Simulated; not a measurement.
Runs of the program on LiF (Griceite). Symmetry: Fm-3m, No. 225, cubic system. Conventional cell: a = 4.028 Å, b = 4.028 Å, c = 4.028 Å, α = 90.00°, β = 90.00°, γ = 90.00°. F (site symmetry m-3m) is surrounded by 6 Li at 2.01 Å. Li (site symmetry m-3m) is surrounded by 6 F at 2.01 Å.

```tsv
task	level	potentials or basis	cell	k mesh	cutoff (eV)	smearing	basis error allowed	gap on the mesh (eV)	pressure (GPa)	V0 of scaled cells (Å³/atom)	B0 (GPa)
equation of state	PBE	all-electron LAPW, scalar-relativistic	as given	11 × 11 × 11	-	fermi-dirac 0.05 eV	0.0005 eV/atom	-	-	8.40	67
band structure	r2SCAN	all-electron LAPW, scalar-relativistic	as given	11 × 11 × 11	288	fermi-dirac 0.05 eV	0.001 eV/atom	10.06	-2.1	-	-
equation of state	PBEsol	all-electron LAPW, scalar-relativistic	as given	11 × 11 × 11	-	fermi-dirac 0.05 eV	0.001 eV/atom	-	-	8.03	73
single point	PBE	all-electron LAPW, scalar-relativistic	as given	11 × 11 × 11	288	fermi-dirac 0.05 eV	0.001 eV/atom	9.07	2.0	-	-
single point	PBE0	all-electron PAW datasets made for the crystal	as given	8 × 8 × 8	430	fermi-dirac 0.05 eV	-	12.13	-	-	-
band structure	PBEsol	all-electron LAPW, scalar-relativistic	as given	11 × 11 × 11	287	fermi-dirac 0.05 eV	0.001 eV/atom	8.90	(c)	-	-
equation of state	r2SCAN	all-electron LAPW, scalar-relativistic	as given	11 × 11 × 11	-	fermi-dirac 0.05 eV	0.001 eV/atom	-	-	7.94	78
single point	PBE	all-electron PAW datasets made for the crystal	as given	8 × 8 × 8	380	fermi-dirac 0.05 eV	-	9.07	2.0	-	-
band structure	LDA	all-electron LAPW, scalar-relativistic	as given	11 × 11 × 11	286	fermi-dirac 0.05 eV	0.001 eV/atom	8.82	-6.4	-	-
relaxation of the atoms	RPBE	all-electron LAPW, scalar-relativistic	atoms relaxed from: atoms moved at random, drawn with an rms of 0.02 Å	11 × 11 × 11	-	tetrahedron	0.001 eV/atom	(a)	6.5	-	-
single point	HSE06	all-electron PAW datasets made for the crystal	as given	8 × 8 × 8	430	fermi-dirac 0.05 eV	-	(b)	-	-	-
```

Alike in all rows: no spin polarisation.

Problem. Fill in the values left out.

Solution. (a) 9.31; (b) 11.37; (c) -1.2.

Caveats: an odd mesh through Γ misses points on the zone boundary, where band edges often lie (some runs).

Not every run made on this cell is shown here.

Timing: 11 timed runs behind this (inputs of 2 atoms) needed 2.3 s to 3.5 min of wall time each (median 21 s), on one thread of various AMD EPYC and Intel Xeon processors. Among them: PBE single point (2 runs), 2.3 to 4.3 s each; r2SCAN band structure, 7.9 s; PBE equation of state, 21 s; PBEsol equation of state, 31 s; RPBE relaxation, 93 s; PBE0 single point, 3.5 min. Launch command of the longest: `dft run input.yaml --threads 1 --pin off --max-ram 3072MiB --backend cpu --events-out ev --progress --plain --runs-dir out`. This isn't a like-for-like benchmark. The hosts were shared, and the program was a development build.
